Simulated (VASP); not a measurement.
The system is LiHg.

```
Hg Li
1.0
     3.28700    0.00000    0.00000
     0.00000    3.28700    0.00000
     0.00000    0.00000    3.28700
Hg Li
1 1
Cartesian
  1.6435 1.6435 1.6435
  0.0000 0.0000 0.0000
```

```yaml
Program: VASP 6.6.1
Task: relaxation of cell and atoms
Functional: PBE
Potentials_or_basis: VASP PAW PBE potentials, release 64 (Hg, Li_sv)
Cutoff: 600 eV
k_mesh: 8 × 8 × 8
Occupations: fermi-dirac, width 0.05 eV
Spin: no spin polarisation
```

At the start: pressure 1.7 GPa; volume 17.76 Å³/atom.

**Question.** How do energy, volume and symmetry change on relaxing?

**Answer.** Over 9 steps the energy falls by 4.2 meV/atom and the volume is 18.59 Å³/atom (+4.7 %); space group Pm-3m (No. 221, to 0.05 Å).

The path:
```tsv
step	energy change (eV)	largest force (eV/Å)	pressure (GPa)	volume (Å³)
1	0.0000	0.0000	1.67	35.51
2	-0.0069	0.0000	0.68	36.47
3	-0.0082	0.0000	-0.18	37.44
4	-0.0084	0.0000	-0.10	37.23
5	-0.0082	0.0000	0.24	36.98
6	-0.0084	0.0000	0.10	37.16
7	-0.0084	0.0000	-0.05	37.19
8	-0.0084	0.0000	0.08	37.16
9	-0.0084	0.0000	-0.02	37.18
```

Final structure:
```xyz
2
Lattice="3.3377 0.0000 0.0000 0.0000 3.3377 0.0000 0.0000 0.0000 3.3377" Properties=species:S:1:pos:R:3 pbc="T T T"
Hg    1.6688    1.6688    1.6688
Li    0.0000    0.0000    0.0000
```

Caveat: the cutoff is under 1.25 times the usual one of these potentials, so pressure, stress and relaxed cells hold a basis-set (Pulay) error.

Time and hardware: the PBE cell relaxation behind this (2 atoms in its input) took 87 s of wall time on one MPI rank of Intel Xeon Platinum 8488C (Sapphire Rapids). The command was `mpirun -np 1 vasp_std > vasp.out`. The host was shared, so the time is rough.
